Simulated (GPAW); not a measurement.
Set up this calculation in GPAW 26.7.0, as an ASE script.

```
Task                : band structure
Functional          : LDA
Potentials or basis : the program's PAW data sets (release 1.2.1) made for this functional
Cutoff              : 800 eV
Basis               : pw
k mesh              : 6 × 6 × 6
Occupations         : fermi-dirac, width 0.05 eV
Spin                : no spin polarisation
Maxiter             : 150
Band path           : GXMGRX,MR
Band points         : 100
```

The system is BaPbO3.

```
CELL_PARAMETERS angstrom
4.36222 0.00000 0.00000
0.00000 4.36222 0.00000
0.00000 0.00000 4.36222
ATOMIC_POSITIONS crystal
Pb 0.00000 0.00000 0.00000
Ba 0.50000 0.50000 0.50000
O 0.50000 0.00000 0.00000
O 0.00000 0.00000 0.50000
O 0.00000 0.50000 0.00000
```

The cell comes from a database or a generator and needn't be the stable form of this composition.

These files were run (other wordings do the same):

run.py

```python
from ase import Atoms
from ase.dft.bandgap import bandgap
from ase.io import write
from ase.units import GPa
from gpaw import GPAW, PW

atoms = Atoms(['Pb', 'Ba', 'O', 'O', 'O'],
              cell=[[4.362221, 0.0, 0.0],
                    [0.0, 4.362221, 0.0],
                    [0.0, 0.0, 4.362221]],
              scaled_positions=[[0.0, 0.0, 0.0],
                                [0.5, 0.5, 0.5],
                                [0.5, 0.0, 0.0],
                                [0.0, 0.0, 0.5],
                                [0.0, 0.5, 0.0]],
              pbc=True)

calc = GPAW(mode=PW(800),
            xc='LDA',
            kpts={'size': (6, 6, 6), 'gamma': True},
            occupations={'name': 'fermi-dirac', 'width': 0.05},
            nbands=36,
            convergence={'density': 1e-05, 'energy': 1e-05},
            maxiter=150,
            txt='gpaw.txt')
atoms.calc = calc
energy = atoms.get_potential_energy()
forces = atoms.get_forces()
stress = atoms.get_stress()
calc.write('gs.gpw')
write('result.traj', atoms)
print(f'Energy: {energy:.6f} eV')
print('Forces (eV/A):')
print(forces.round(4))
print('Stress (GPa):', (stress / GPa).round(3))
print('Fermi level:', round(calc.get_fermi_level(), 4), 'eV')
print(f'Gap: {bandgap(calc)[0]:.4f} eV, direct: {bandgap(calc, direct=True)[0]:.4f} eV')

path = atoms.cell.bandpath('GXMGRX,MR', npoints=100, eps=1e-4)
bs_calc = calc.fixed_density(kpts=path, symmetry='off', nbands=55,
                             convergence={'bands': 'CBM+6.0', 'eigenstates': 1e-6}, txt='bands.txt')
bs = bs_calc.band_structure()
bs.write('bs.json')
print(f'Gap on the path: {bandgap(bs_calc)[0]:.4f} eV')
```

Potentials or basis: the program's PAW data sets (release 1.2.1) made for this functional, pw.

Launch:

```sh
$ OMP_NUM_THREADS=1 python run.py
```

Results of the run:

```
Pressure                : -9.3 GPa
Band gap along the path : none (metal or under the smearing width)
```

Caveat: spin-orbit coupling is left out, which moves the levels of the heavy elements.

It took 6.3 min on 1 thread of Intel(R) Xeon(R) Platinum 8259CL CPU @ 2.50GHz (Skylake/Cascade Lake) (shared host), peak memory 0.8 GiB.
